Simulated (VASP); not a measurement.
# SnS (Fm-3m) in VASP: single point with LDA

Aim: the single point of SnS with LDA.

Everything below comes from runs of VASP 6.6.1. Logs are shortened: lines on timing, memory, paths and dates and some standing lists are left out, and cuts for length are marked.

## 1. Starting point

Symmetry: Fm-3m, No. 225, cubic system. Conventional cell: a = 5.800 Å, b = 5.800 Å, c = 5.800 Å, α = 90.00°, β = 90.00°, γ = 90.00°. Sn (site symmetry m-3m) is surrounded by 6 S at 2.90 Å. S (site symmetry m-3m) has 6 Sn at 2.90 Å as nearest neighbours.

Measurements of this composition are mostly on another form, of space group No. 62.

## 2. Single point, LDA

Contents of INCAR:

```
SYSTEM = SnS
ALGO = Normal
EDIFF = 1E-6
ENCUT = 520
ISIF = 2
ISMEAR = 0
LASPH = .True.
LCHARG = .True.
LELF = .True.
LREAL = .False.
LVHAR = .True.
LWAVE = .False.
NBANDS = 17
NELM = 100
PREC = Accurate
SIGMA = 0.05
```

Contents of KPOINTS:

```
k-points
0
Gamma
  8 8 8
  0 0 0
```

Contents of POSCAR:

```
SnS
1.0
    0.0000000000      2.9000000000      2.9000000000
    2.9000000000      0.0000000000      2.9000000000
    2.9000000000      2.9000000000      0.0000000000
Sn S
1 1
Direct
    0.5000000000      0.5000000000      0.5000000000
    0.0000000000      0.0000000000      0.0000000000
```

Potentials or basis: VASP PAW LDA potentials, release 64 (Sn_d, S).

Command:

```
$ cat potpaw_LDA.64/Sn_d/POTCAR potpaw_LDA.64/S/POTCAR > POTCAR
$ mpirun -np 1 vasp_std > vasp.out
```

OUTCAR:

```text
SYSTEM = SnS
   EDIFF = 1E-6
   ENCUT = 520
   ISIF = 2
   ISMEAR = 0
   LASPH = .True.
   LREAL = .False.
   NELM = 100
   PREC = Accurate

 ion  position               nearest neighbor table
   1  0.500  0.500  0.500-   2 2.90   2 2.90   2 2.90   2 2.90   2 2.90   2 2.90
   2  0.000  0.000  0.000-   1 2.90   1 2.90   1 2.90   1 2.90   1 2.90   1 2.90

  LATTYP: Found a face centered cubic cell.
 ALAT       =     5.8000000000

  Lattice vectors:

 A1 = (   0.0000000000,   2.9000000000,   2.9000000000)
 A2 = (   2.9000000000,   0.0000000000,   2.9000000000)
 A3 = (   2.9000000000,   2.9000000000,   0.0000000000)

Analysis of symmetry for initial positions (statically):
=====================================================================
 Subroutine PRICEL returns:
 Original cell was already a primitive cell.

 Routine SETGRP: Setting up the symmetry group for a
 face centered cubic supercell.

 Subroutine GETGRP returns: Found 48 space group operations
 (whereof 48 operations were pure point group operations)
 out of a pool of 48 trial point group operations.

The static configuration has the point symmetry O_h .

Analysis of symmetry for dynamics (positions and initial velocities):
=====================================================================
 Subroutine PRICEL returns:
 Original cell was already a primitive cell.

 Routine SETGRP: Setting up the symmetry group for a
 face centered cubic supercell.

 Subroutine GETGRP returns: Found 48 space group operations
 (whereof 48 operations were pure point group operations)
 out of a pool of 48 trial point group operations.

The dynamic configuration has the point symmetry O_h .

 Subroutine INISYM returns: Found 48 space group operations
 (whereof 48 operations are pure point group operations),
 and found     1 'primitive' translations

----------------------------------------------------------------------------------------

                                     Primitive cell

  volume of cell :      48.7780

  direct lattice vectors                    reciprocal lattice vectors
     0.000000000  2.900000000  2.900000000    -0.172413793  0.172413793  0.172413793
     2.900000000  0.000000000  2.900000000     0.172413793 -0.172413793  0.172413793
     2.900000000  2.900000000  0.000000000     0.172413793  0.172413793 -0.172413793

  length of vectors
     4.101219331  4.101219331  4.101219331     0.298629450  0.298629450  0.298629450

[... 80 lines left out ...]
   EDIFF  = 0.1E-05   stopping-criterion for ELM
   LREAL  =      F    real-space projection
   EDIFFG = 0.1E-04   stopping-criterion for IOM
   NSW    =      0    number of steps for IOM
   IBRION =     -1    ionic relax: 0-MD 1-quasi-New 2-CG
   NFREE  =      0    steps in history (QN), initial steepest desc. (CG)
   ISIF   =      2    stress and relaxation
   ISYM   =      2    0-nonsym 1-usesym 2-fastsym
   POTIM  = 0.5000    time-step for ionic-motion
   TEBEG  =    0.0;   TEEND  =   0.0 temperature during run
   PSTRESS=    0.0 pullay stress
   NELECT =      20.0000    total number of electrons
   NUPDOWN=      -1.0000    fix difference up-down
   EMIN   =  10.00;   EMAX   =-10.00  energy-range for DOS
   EFERMI =   0.00;   METHOD = LEGACY
   ISMEAR =     0;   SIGMA  =   0.05  broadening in eV -4-tet -1-fermi 0-gaus
   EFERMI_NEDOS =   21; number of points for ismear=-14 and -15
   IALGO  =     38    algorithm
   IMIX   =      4    mixing-type and parameters
     AMIX     =   0.40;   BMIX     =  1.00
     AMIX_MAG =   1.60;   BMIX_MAG =  1.00
  volume/ion in A,a.u.               =      24.39       164.59
  Fermi-wavevector in a.u.,A,eV,Ry     =   1.216214  2.298312 20.125434  1.479178
  Thomas-Fermi vector in A             =   2.351576
   LORBIT       =      0    0 simple, 1 ext, 2 COOP (PROOUT), +10 PAW based schemes
   GGA     = CA    functional components
   LHFCALC =     F    Hartree Fock is set to
   AEXX    =    0.0000 exact exchange contribution
   IVDW    =     0    specifies the selected vdW correction
   LEPSILON=     F    determine dielectric tensor
   LRPA    =     F    only Hartree local field effects (RPA)
 non-spin polarized calculation
 Gauss-broadening in eV      SIGMA  =   0.05
  energy-cutoff  :      520.00
  volume of cell :       48.78
 maximum number of plane-waves:      1363
 NGX is ok and might be reduce to    32
   NGX = 15   NGY = 15   NGZ = 15

 number of electron      19.9999995 magnetization

 Free energy of the ion-electron system (eV)
  ---------------------------------------------------
  ext. energy  EPLUGINS =         0.00000000
  ---------------------------------------------------
  free energy    TOTEN  =       -10.02096477 eV

  energy without entropy =      -10.02096477  energy(sigma->0) =      -10.02096477

 E-fermi :   6.5488     XC(G=0): -10.1303

 val. band max:        6.2746908421   @ k =   0.5000   0.0000   0.0000
 cond. band min:       6.9375975613   @ k =  -0.3750   0.1250   0.0000
 fundamental gap:      0.6629067192
 Fermi energy:         6.5488126005

 k-point     1 :       0.0000    0.0000    0.0000
  band No.  band energies     occupation
      1     -15.1659      2.00000
      2     -15.1659      2.00000
      3     -15.1659      2.00000
      4     -15.1624      2.00000
      5     -15.1624      2.00000
      6      -7.5859      2.00000
[... 457 lines left out ...]
      4     -15.1518      2.00000
      5     -15.1438      2.00000
      6      -6.2541      2.00000
[... 9 lines left out ...]
     16      17.2361      0.00000
     17      17.4227      0.00000

 [... further k-points ...]

------------------------ aborting loop because EDIFF is reached ----------------------------------------

  FORCE on cell =-STRESS in cart. coord.  units (eV):
  Direction    XX          YY          ZZ          XY          YZ          ZX
  --------------------------------------------------------------------------------------
  -------------------------------------------------------------------------------------
  Total       -1.0150097     -1.0150097     -1.0150097      0.0000000      0.0000000     -0.0000000
  in kB      -33.3393232    -33.3393232    -33.3393232      0.0000000      0.0000000     -0.0000000
  external PRESSURE =     -33.3393232 kB  Pullay stress =       0.0000000 kB

 VOLUME and BASIS-vectors are now :
 -----------------------------------------------------------------------------
  energy-cutoff  :      520.00
  volume of cell :       48.78
      direct lattice vectors                 reciprocal lattice vectors
     0.000000000  2.900000000  2.900000000    -0.172413793  0.172413793  0.172413793
     2.900000000  0.000000000  2.900000000     0.172413793 -0.172413793  0.172413793
     2.900000000  2.900000000  0.000000000     0.172413793  0.172413793 -0.172413793

 POSITION                                       TOTAL-FORCE (eV/Angst)
 -----------------------------------------------------------------------------------
      2.90000      2.90000      2.90000         0.000000      0.000000      0.000000
      0.00000      0.00000      0.00000        -0.000000     -0.000000     -0.000000
 -----------------------------------------------------------------------------------
    total drift:                                0.000000     -0.000000      0.000000

  FREE ENERGIE OF THE ION-ELECTRON SYSTEM (eV)
  ---------------------------------------------------
  free  energy   TOTEN  =       -10.0209647749 eV

  energy  without entropy=      -10.0209647749  energy(sigma->0) =      -10.02096477
```

stdout:

```text
POSCAR found type information on POSCAR SnS
 POSCAR found :  2 types and       2 ions
 scaLAPACK will be used
 LDA part: xc-table for (Slater(with rela. corr.)+CA(PZ))
 , standard interpolation
 POSCAR, INCAR and KPOINTS ok, starting setup
 FFT: planning ... GRIDC
 FFT: planning ... GRID_SOFT
 FFT: planning ... GRID
 WAVECAR not read
 entering main loop
```

Run time: 26 s. Hardware: 1 thread of Intel Xeon Platinum 8259CL at 2.50GHz (Skylake/Cascade Lake), shared host; peak memory 0.16 GiB.

Results:

```yaml
Free_energy: -10.0210 eV
Pressure: -3.3 GPa
Band_gap_on_the_k_mesh: 0.66 eV, indirect (least direct gap 0.70 eV)
```

Caveat: spin-orbit coupling is left out, which moves the levels of the heavy elements.
